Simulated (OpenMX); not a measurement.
The system is TiAu.

```
Au Ti
1.0
     2.98648    0.00000    0.00000
    -1.49324    2.58636    0.00000
     0.00000    0.00000    4.55402
Au Ti
1 1
Direct
  0.33333 0.66667 0.50000
  0.00000 0.00000 0.00000
```

Measurements of this composition are mostly on another form, of space group No. 51.

| Quantity | Value |
| --- | --- |
| Program | OpenMX 3.8.5 |
| Task | single point |
| Functional | PBE |
| Potentials or basis | OpenMX 2013 PBE set, Au7.0-s3p2d2f1, Ti7.0-s3p2d2, grid cutoff 400 Ry |
| k mesh | 11 × 11 × 7 |
| Occupations | fermi-dirac, width 0.05 eV |
| Spin | no spin polarisation |

On this cell: pressure -0.7 GPa; largest force under 0.003 eV/Å; band gap on the k mesh none (metal or under the smearing width).

The same run follows on a disturbed copy (atoms moved at random, drawn with an rms of 0.05 Å):

```
Au Ti
1.0
     2.98648    0.00000    0.00000
    -1.49324    2.58636    0.00000
     0.00000    0.00000    4.55402
Au Ti
1 1
Direct
  0.32064 0.65722 0.50385
  0.01452 0.01342 0.99395
```

Task: What changes?

Result: The energy (extrapolated to zero smearing) moves by +6.6 meV/atom; pressure -0.5 GPa; largest force 0.343 eV/Å; band gap on the k mesh none (metal or under the smearing width).

Forces in eV/Å, atoms in the order of the input:
```
Au   0.099  0.132 -0.300
Ti  -0.099 -0.130  0.300
```

Caveats: the basis of atomic orbitals isn't converged, which shifts pressures, moduli and gaps.

Two timed runs behind this (PBE single point; inputs of 2 atoms) took 2.2 min of wall time each, on one thread of Arm Neoverse V2. Launch command: `openmx TiAu.dat -nt 1 > TiAu.std`. The hosts were shared, so the times are rough.
